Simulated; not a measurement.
## What a change of settings does to a run on CdAg

Structure from Materials Project entry mp-2642 (possibly hypothetical), not relaxed further.

First run: DFT, r2SCAN, all-electron LAPW, scalar-relativistic.

Command: `dft run input.yaml --threads 1 --pin off --max-ram 2048MiB --backend cpu --events-out ev --progress --plain --runs-dir out` The run took 38 s on 1 thread of Arm Neoverse V1, on a shared host.

```yaml
crystal:
  lattice:
    - [3.3527165, 0.0, 0.0]
    - [0.0, 3.3527165, 0.0]
    - [0.0, 0.0, 3.3527165]
  atoms:
    - { symbol: Cd, position: [0.5, 0.5, 0.5] }
    - { symbol: Ag, position: [0.0, 0.0, 0.0] }
kpoints:
  mp_grid: { grid: [11, 11, 11] }
  band_path:
    path:
      - [0.0, 0.0, 0.0]
      - [0.0, 0.5, 0.0]
      - [0.5, 0.5, 0.0]
      - [0.0, 0.0, 0.0]
      - [0.5, 0.5, 0.5]
      - [0.0, 0.5, 0.0]
      - [0.5, 0.5, 0.5]
      - [0.5, 0.5, 0.0]
    npoints: 14
scf:
  occupations: { method: fermi_dirac, width: 0.05 }
hamiltonian:
  xc: r2scan
  pseudopotentials: { kind: all_electron, lapw: { basis_error: 0.001 } }
output:
  forces: true
  stress: true
  eigenvalues: true
  fatbands: true
  populations: true
  dos: { projected: true, de: 0.2, e_range: [-14, 8] }
```

Result: converged; pressure -0.67 GPa; 11 SCF iterations.

The input is then changed:

```diff
@@ -8,5 +8,5 @@
     - { symbol: Ag, position: [0.0, 0.0, 0.0] }
 kpoints:
-  mp_grid: { grid: [11, 11, 11] }
+  mp_grid: { grid: [11, 11, 11], shift: [0.5, 0.5, 0.5] }
   band_path:
     path:
@@ -29,6 +29,5 @@
   stress: true
   eigenvalues: true
-  fatbands: true
   populations: true
-  dos: { projected: true, de: 0.2, e_range: [-14, 8] }
+accuracy: medium
```

Task: What does the second run give?

Result: It converged; energy at zero smearing -0.5 meV/atom from the first run; pressure -0.57 GPa; 11 SCF iterations.
